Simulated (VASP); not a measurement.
# Zn15O16 (a cell with a defect) in VASP: further runs

The runs below take Zn15O16 (a cell with a defect) through single point, with PBEsol.

Program: VASP 6.6.1. These are calculated values, not measurements. Logs are shortened: lines on timing, memory, paths and dates and some standing lists are left out, and cuts for length are marked.

## 1. The structure

The cell holds a defect, 31 atoms: a = 6.499 Å, b = 6.499 Å, c = 10.408 Å, α = 90.00°, β = 90.00°, γ = 120.00°.

## 2. Single point, PBEsol, collinear spin, ferromagnetic start

INCAR reads:

```
  ALGO = Normal
  EDIFF = 1E-5
  ENCUT = 450
  GGA = PS
  ISIF = 2
  ISMEAR = 0
  ISPIN = 2
  KPAR = 4
  LASPH = True
  LCHARG = False
  LORBIT = 11
  LREAL = Auto
  LWAVE = False
  MAGMOM = 0 0 0 0 0 0 0 0 0 0 0 0 0 0 0 0.5 0 0 0 0 0 0 0 0 0.5 0 0.5 0 0.5 0 0
  NELM = 120
  PREC = Accurate
  SIGMA = 0.03
```

KPOINTS reads:

```
k-points
0
Gamma
  3 3 2
```

POSCAR reads:

```
Zn15O16
1.0
    6.4988000000      0.0000000000      0.0000000000
   -3.2494000000      5.6281258941      0.0000000000
    0.0000000000      0.0000000000     10.4076000000
Zn O
15 16
Direct
    0.1666666667      0.3333333333      0.5000000000
    0.1666666667      0.8333333333      0.0000000000
    0.1666666667      0.8333333333      0.5000000000
    0.6666666667      0.3333333333      0.0000000000
    0.6666666667      0.3333333333      0.5000000000
    0.6666666667      0.8333333333      0.0000000000
    0.6666666667      0.8333333333      0.5000000000
    0.3333333333      0.1666666667      0.2500000000
    0.3333333333      0.1666666667      0.7500000000
    0.3333333333      0.6666666667      0.2500000000
    0.3333333333      0.6666666667      0.7500000000
    0.8333333333      0.1666666667      0.2500000000
    0.8333333333      0.1666666667      0.7500000000
    0.8333333333      0.6666666667      0.2500000000
    0.8333333333      0.6666666667      0.7500000000
    0.1666666667      0.3333333333      0.1910500000
    0.1666666667      0.3333333333      0.6910500000
    0.1666666667      0.8333333333      0.1910500000
    0.1666666667      0.8333333333      0.6910500000
    0.6666666667      0.3333333333      0.1910500000
    0.6666666667      0.3333333333      0.6910500000
    0.6666666667      0.8333333333      0.1910500000
    0.6666666667      0.8333333333      0.6910500000
    0.3333333333      0.1666666667      0.4410500000
    0.3333333333      0.1666666667      0.9410500000
    0.3333333333      0.6666666667      0.4410500000
    0.3333333333      0.6666666667      0.9410500000
    0.8333333333      0.1666666667      0.4410500000
    0.8333333333      0.1666666667      0.9410500000
    0.8333333333      0.6666666667      0.4410500000
    0.8333333333      0.6666666667      0.9410500000
```

Potentials or basis: VASP PAW PBE potentials, release 64 (Zn, O).

Launch:

```
$ cat potpaw_PBE.64/Zn/POTCAR potpaw_PBE.64/O/POTCAR > POTCAR
$ mpirun -np 4 vasp_std > vasp.out
```

OUTCAR:

```text
EDIFF = 1E-5
   ENCUT = 450
   GGA = PS
   ISIF = 2
   ISMEAR = 0
   ISPIN = 2
   LASPH = True
   LORBIT = 11
   LREAL = Auto
   NELM = 120
   PREC = Accurate

 ion  position               nearest neighbor table
   1  0.167  0.333  0.500-  24 1.97  26 1.97  28 1.97  17 1.99
   2  0.167  0.833  0.000-  27 1.97  25 1.97  31 1.97  18 1.99
   3  0.167  0.833  0.500-  26 1.97  24 1.97  30 1.97  19 1.99
   4  0.667  0.333  0.000-  29 1.97  31 1.97  25 1.97  20 1.99
   5  0.667  0.333  0.500-  28 1.97  30 1.97  24 1.97  21 1.99
   6  0.667  0.833  0.000-  31 1.97  29 1.97  27 1.97  22 1.99
   7  0.667  0.833  0.500-  30 1.97  28 1.97  26 1.97  23 1.99
   8  0.333  0.167  0.250-  16 1.97  18 1.97  20 1.97  24 1.99
   9  0.333  0.167  0.750-  17 1.97  19 1.97  21 1.97  25 1.99
  10  0.333  0.667  0.250-  18 1.97  16 1.97  22 1.97  26 1.99
  11  0.333  0.667  0.750-  19 1.97  17 1.97  23 1.97  27 1.99
  12  0.833  0.167  0.250-  20 1.97  22 1.97  16 1.97  28 1.99
  13  0.833  0.167  0.750-  21 1.97  23 1.97  17 1.97  29 1.99
  14  0.833  0.667  0.250-  22 1.97  20 1.97  18 1.97  30 1.99
  15  0.833  0.667  0.750-  23 1.97  21 1.97  19 1.97  31 1.99
  16  0.167  0.333  0.191-   8 1.97  10 1.97  12 1.97
  17  0.167  0.333  0.691-   9 1.97  11 1.97  13 1.97   1 1.99
  18  0.167  0.833  0.191-  10 1.97   8 1.97  14 1.97   2 1.99
  19  0.167  0.833  0.691-  11 1.97   9 1.97  15 1.97   3 1.99
  20  0.667  0.333  0.191-  12 1.97  14 1.97   8 1.97   4 1.99
  21  0.667  0.333  0.691-  13 1.97  15 1.97   9 1.97   5 1.99
  22  0.667  0.833  0.191-  14 1.97  12 1.97  10 1.97   6 1.99
  23  0.667  0.833  0.691-  15 1.97  13 1.97  11 1.97   7 1.99
  24  0.333  0.167  0.441-   1 1.97   3 1.97   5 1.97   8 1.99
  25  0.333  0.167  0.941-   2 1.97   4 1.97   9 1.99
  26  0.333  0.667  0.441-   3 1.97   1 1.97   7 1.97  10 1.99
  27  0.333  0.667  0.941-   2 1.97   6 1.97  11 1.99
  28  0.833  0.167  0.441-   5 1.97   7 1.97   1 1.97  12 1.99
  29  0.833  0.167  0.941-   4 1.97   6 1.97  13 1.99
  30  0.833  0.667  0.441-   7 1.97   5 1.97   3 1.97  14 1.99
  31  0.833  0.667  0.941-   6 1.97   4 1.97   2 1.97  15 1.99

  LATTYP: Found a hexagonal cell.
 ALAT       =     6.4988000000
 C/A-ratio  =     1.6014648858

  Lattice vectors:

 A1 = (   6.4988000000,   0.0000000000,   0.0000000000)
 A2 = (  -3.2494000000,   5.6281258941,   0.0000000000)
 A3 = (   0.0000000000,   0.0000000000,  10.4076000000)

Analysis of symmetry for initial positions (statically):
=====================================================================
 Subroutine PRICEL returns:
 Original cell was already a primitive cell.

 Routine SETGRP: Setting up the symmetry group for a
 hexagonal supercell.

 Subroutine GETGRP returns: Found  6 space group operations
 (whereof  2 operations were pure point group operations)
[... 220 lines left out ...]
  free energy    TOTEN  =      -147.80978884 eV

  energy without entropy =     -147.79844950  energy(sigma->0) =     -147.80411917

 E-fermi :   0.5324     XC(G=0): -10.9384

 val. band max:        0.5204368756   @ k =   0.0000   0.0000   0.5000
 cond. band min:       0.5488774439   @ k =   0.3333   0.0000   0.5000
 fundamental gap:      0.0284405683
 Fermi energy:         0.5323858414

 spin component 1

 k-point     1 :       0.0000    0.0000    0.0000
  band No.  band energies     occupation
      1     -17.4341      1.00000
      2     -17.0881      1.00000
      3     -16.9805      1.00000
      4     -16.7976      1.00000
      5     -16.7976      1.00000
      6     -16.7681      1.00000
[... 907 lines left out ...]
    149       7.2794      0.00000
    150       7.3072      0.00000
 Fermi energy:         0.5323858414

 spin component 2

 k-point     1 :       0.0000    0.0000    0.0000
  band No.  band energies     occupation
      1     -17.4342      1.00000
      2     -17.0882      1.00000
      3     -16.9806      1.00000
      4     -16.7977      1.00000
      5     -16.7977      1.00000
      6     -16.7682      1.00000
[... 907 lines left out ...]
    149       7.2793      0.00000
    150       7.3070      0.00000
 [bands above 150 left out]

------------------------ aborting loop because EDIFF is reached ----------------------------------------

  FORCE on cell =-STRESS in cart. coord.  units (eV):
  Direction    XX          YY          ZZ          XY          YZ          ZX
  --------------------------------------------------------------------------------------
  -------------------------------------------------------------------------------------
  Total      -10.2393050    -10.2393050     -7.3134614     -0.0000000      0.0000000      0.0000000
  in kB      -43.0956557    -43.0956557    -30.7812313     -0.0000000      0.0000000      0.0000000
  external PRESSURE =     -38.9908476 kB  Pullay stress =       0.0000000 kB

 VOLUME and BASIS-vectors are now :
 -----------------------------------------------------------------------------
  energy-cutoff  :      450.00
  volume of cell :      380.67
      direct lattice vectors                 reciprocal lattice vectors
     6.498800000  0.000000000  0.000000000     0.153874561  0.088839519  0.000000000
    -3.249400000  5.628125894  0.000000000     0.000000000  0.177679039  0.000000000
     0.000000000  0.000000000 10.407600000     0.000000000  0.000000000  0.096083631

 POSITION                                       TOTAL-FORCE (eV/Angst)
 -----------------------------------------------------------------------------------
      0.00000      1.87604      5.20380        -0.000000     -0.000000     -0.012824
     -1.62470      4.69010      0.00000         0.394798      0.227937     -0.260726
     -1.62470      4.69010      5.20380         0.012167      0.007025      0.037680
      3.24940      1.87604      0.00000        -0.000000     -0.455874     -0.260726
      3.24940      1.87604      5.20380        -0.000000     -0.014049      0.037680
      1.62470      4.69010      0.00000        -0.394798      0.227937     -0.260726
[... 23 lines left out ...]
      3.24940      3.75208      4.59027        -0.000000     -0.000000     -0.012765
      3.24940      3.75208      9.79407        -0.000000     -0.000000      0.048246
 -----------------------------------------------------------------------------------
    total drift:                               -0.000002      0.000005     -0.008844

  FREE ENERGIE OF THE ION-ELECTRON SYSTEM (eV)
  ---------------------------------------------------
  free  energy   TOTEN  =      -147.8097888382 eV

  energy  without entropy=     -147.7984494993  energy(sigma->0) =     -147.80411917

 total charge

# of ion       s       p       d       tot
------------------------------------------
    1        0.463   0.494   9.898  10.855
    2        0.468   0.493   9.862  10.824
    3        0.464   0.496   9.898  10.858
    4        0.468   0.493   9.862  10.824
    5        0.464   0.496   9.898  10.858
    6        0.468   0.493   9.862  10.824
[... 23 lines left out ...]
   30        1.555   3.439   0.000   4.994
   31        1.557   3.429   0.000   4.986
--------------------------------------------------
tot         31.939  61.935 148.271 242.145

 magnetization (x)

# of ion       s       p       d       tot
------------------------------------------
    1        0.000   0.000  -0.000  -0.000
    2        0.000  -0.000  -0.000  -0.000
    3        0.000   0.000  -0.000  -0.000
    4        0.000  -0.000  -0.000  -0.000
    5        0.000   0.000  -0.000  -0.000
    6        0.000  -0.000  -0.000  -0.000
[... 23 lines left out ...]
   30        0.000  -0.000   0.000  -0.000
   31       -0.000  -0.000   0.000  -0.000
--------------------------------------------------
tot          0.000  -0.006  -0.001  -0.007
```

OSZICAR:

```text
N       E                     dE             d eps       ncg     rms          rms(c)
DAV:   1     0.351386372905E+04    0.35139E+04   -0.11133E+05  3984   0.217E+03
DAV:   2     0.644560025562E+03   -0.28693E+04   -0.27143E+04  3984   0.597E+02
DAV:   3    -0.840030984184E+02   -0.72856E+03   -0.69771E+03  4154   0.250E+02
DAV:   4    -0.167617954913E+03   -0.83615E+02   -0.81758E+02  4512   0.903E+01
[... 21 lines left out ...]
DAV:  26    -0.147809941611E+03    0.18321E-03   -0.32929E-04  5344   0.276E-01    0.186E-01
DAV:  27    -0.147809774129E+03    0.16748E-03   -0.28868E-04  5112   0.174E-01    0.592E-02
DAV:  28    -0.147809789238E+03   -0.15108E-04   -0.67458E-05  4136   0.399E-02    0.411E-02
DAV:  29    -0.147809788838E+03    0.39933E-06   -0.10487E-05  2744   0.250E-02
   1 F= -.14780979E+03 E0= -.14780412E+03  d E =-.113393E-01  mag=    -0.0022
```

Wall time 7 min (4 MPI ranks of Intel Xeon 6975P-C (Granite Rapids), shared host); peak memory 0.77 GiB.

What came out:

```yaml
Free_energy: -147.8098 eV
Largest_force: 1.003 eV/Å
Band_gap_on_the_k_mesh: none (metal or under the smearing width)
Net_moment: 0.00 μB per cell
Valence_electrons_inside_the_program's_atomic_spheres: Zn 10.86, 10.82, 10.84, 10.85; O 4.91, 4.99, 4.90
```

Forces in eV/Å, atoms in the order of the input:
```
Zn   0.000  0.000 -0.013
Zn   0.395  0.228 -0.261
Zn   0.012  0.007  0.038
Zn   0.000 -0.456 -0.261
Zn   0.000 -0.014  0.038
Zn  -0.395  0.228 -0.261
Zn  -0.012  0.007  0.038
Zn  -0.611  0.352 -0.489
Zn  -0.210  0.121  0.790
Zn   0.000 -0.705 -0.489
Zn   0.000 -0.242  0.790
Zn   0.611  0.352 -0.489
Zn   0.210  0.121  0.790
Zn   0.000  0.000 -0.084
Zn   0.000  0.000  0.140
O    0.000  0.000  1.003
O    0.000  0.000 -0.390
O   -0.028 -0.016  0.088
O   -0.047 -0.027 -0.195
O    0.000  0.032  0.088
O    0.000  0.054 -0.195
O    0.028 -0.016  0.088
O    0.047 -0.027 -0.195
O    0.087 -0.050  0.083
O    0.800 -0.462 -0.286
O    0.000  0.101  0.083
O    0.000  0.924 -0.286
O   -0.087 -0.050  0.083
O   -0.800 -0.462 -0.286
O    0.000  0.000 -0.013
O    0.000  0.000  0.048
```

Levels at points of the mesh, in eV from the Fermi level:
Spin up:
```
           k point  band 134  band 135  band 136  band 137  band 138  band 139  band 140  band 141  band 142  band 143
(0.00, 0.00, 0.00)     -0.33     -0.09     -0.09      0.11      0.19      0.19      1.09      3.57      3.82      5.44
(0.00, 0.00, 0.50)     -0.39     -0.31     -0.01     -0.01      0.16      0.16      1.99      2.37      4.75      5.11
```
Spin down:
| k point | band 135 | band 136 | band 137 | band 138 | band 139 | band 140 | band 141 | band 142 |
| --- | --- | --- | --- | --- | --- | --- | --- | --- |
| (0.00, 0.00, 0.00) | -0.09 | -0.09 | 0.10 | 0.19 | 0.19 | 1.09 | 3.57 | 3.82 |
| (0.00, 0.00, 0.50) | -0.31 | -0.01 | -0.01 | 0.16 | 0.16 | 1.99 | 2.37 | 4.75 |

Caveat: the k mesh is coarse (spacing up to 0.37 Å⁻¹), so the values aren't converged; the cutoff is under 1.25 times the usual one of these potentials, so pressure, stress and relaxed cells hold a basis-set (Pulay) error; the PAW data sets were made with another functional, which shifts forces and pressure a little.

(Part 1 of 2 ends here.)
